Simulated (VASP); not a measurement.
Wanted: the native input for a VASP 6.6.1 run.

| Property | Result |
| --- | --- |
| Task | band structure |
| Functional | LAK |
| Potentials or basis | VASP PAW PBE potentials, release 64 (Au, In_d) |
| Cutoff | 520 eV |
| k mesh | 7 × 7 × 7 |
| Occupations | fermi-dirac, width 0.05 eV |
| Spin | no spin polarisation |
| Further INCAR settings | ALGO = Normal; EDIFF = 1e-06 |

The structure of In2Au lies in POSCAR:

```
In2Au
1.0
    0.0000000000      3.2510000000      3.2510000000
    3.2510000000      0.0000000000      3.2510000000
    3.2510000000      3.2510000000      0.0000000000
Au In
1 2
Direct
    0.0000000000      0.0000000000      0.0000000000
    0.7500000000      0.7500000000      0.7500000000
    0.2500000000      0.2500000000      0.2500000000
```

These files were run (other wordings do the same):

INCAR

```
PREC     = Accurate       # precision mode
ENCUT    = 520            # plane-wave cutoff, eV
EDIFF    = 1E-6           # SCF threshold, eV
ISMEAR   = -1             # smearing method
SIGMA    = 0.05           # smearing width, eV
LREAL    = F              # projectors in reciprocal space
LASPH    = T              # aspherical terms in the spheres
NELM     = 80             # most SCF steps
ALGO     = Normal         # electronic algorithm
ISIF     = 2              # what is computed and relaxed
LWAVE    = F              # write WAVECAR
LCHARG   = F              # write CHGCAR
LMAXMIX  = 4              # l up to which the mixer works
METAGGA  = LAK            # meta-GGA
LMIXTAU  = T
```

KPOINTS

```
regular mesh
0
Gamma
  7 7 7
```

KPOINTS_OPT

```
path GXWKGLUWLK,UX
15
line-mode
reciprocal
 0.0000000000  0.0000000000  0.0000000000  G
 0.5000000000  0.0000000000  0.5000000000  X

 0.5000000000  0.0000000000  0.5000000000  X
 0.5000000000  0.2500000000  0.7500000000  W

 0.5000000000  0.2500000000  0.7500000000  W
 0.3750000000  0.3750000000  0.7500000000  K

 0.3750000000  0.3750000000  0.7500000000  K
 0.0000000000  0.0000000000  0.0000000000  G

 0.0000000000  0.0000000000  0.0000000000  G
 0.5000000000  0.5000000000  0.5000000000  L

 0.5000000000  0.5000000000  0.5000000000  L
 0.6250000000  0.2500000000  0.6250000000  U

 0.6250000000  0.2500000000  0.6250000000  U
 0.5000000000  0.2500000000  0.7500000000  W

 0.5000000000  0.2500000000  0.7500000000  W
 0.5000000000  0.5000000000  0.5000000000  L

 0.5000000000  0.5000000000  0.5000000000  L
 0.3750000000  0.3750000000  0.7500000000  K

 0.6250000000  0.2500000000  0.6250000000  U
 0.5000000000  0.0000000000  0.5000000000  X
```

Potentials or basis: VASP PAW PBE potentials, release 64 (Au, In_d).

The run is started by

```sh
$ cat potpaw_PBE.64/Au/POTCAR potpaw_PBE.64/In_d/POTCAR > POTCAR
$ mpirun -np 1 vasp_std > vasp.out
```

It gave:

The pressure is 7.2 GPa and the band gap along the path is none (metal or under the smearing width).

Caveat: the PAW data sets were made with another functional, which shifts forces and pressure a little; spin-orbit coupling is left out, which moves the levels of the heavy elements.

Wall time 6.4 min on 1 thread of Intel(R) Xeon(R) 6975P-C (Granite Rapids) (shared host), peak memory 0.23 GiB.
